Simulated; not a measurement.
## YbSi: the effect of functional

YbSi:

```
Yb Si
1.0
     2.27035   -5.30911    0.00000
     2.27035    5.30911    0.00000
     0.00000    0.00000    3.88198
Yb Si
2 2
Direct
  0.86174 0.13826 0.75000
  0.13826 0.86174 0.25000
  0.56935 0.43065 0.75000
  0.43065 0.56935 0.25000
```

The cell comes from a database or a generator and needn't be the stable form of this composition.

Alike in all runs:

```yaml
Program: an electronic-structure code
Task: band structure
Potentials_or_basis: all-electron LAPW, scalar-relativistic
Cutoff: 201 eV (chosen from the basis error)
Basis_error_allowed: 0.002 eV/atom
k_mesh: 7 × 7 × 7
Occupations: fermi-dirac, width 0.05 eV
Spin: collinear spin, ferromagnetic start
Starting_moments: "[1.0, 1.0, 0.0, 0.0] μB"
```

One run gave: pressure -7.6 GPa; largest force 0.30 eV/Å. Which functional did it use?
A. LDA
B. PBEsol
C. r2SCAN

A.

```csv
functional,pressure (GPa),largest force (eV/Å)
PBEsol,-5.6,0.34
LDA,-7.6,0.30
r2SCAN,-3.8,0.29
```

Caveats: an open f shell can end in a state above the lowest; the starting moments weren't kept.

Wall-clock times with 4 atoms in the input: LDA band structure, 66 s; PBEsol band structure, 76 s; r2SCAN band structure, 2.1 min. They ran on 4 threads of Arm Neoverse V2. This isn't a like-for-like benchmark. The hosts were shared with other jobs. The program was a development build.
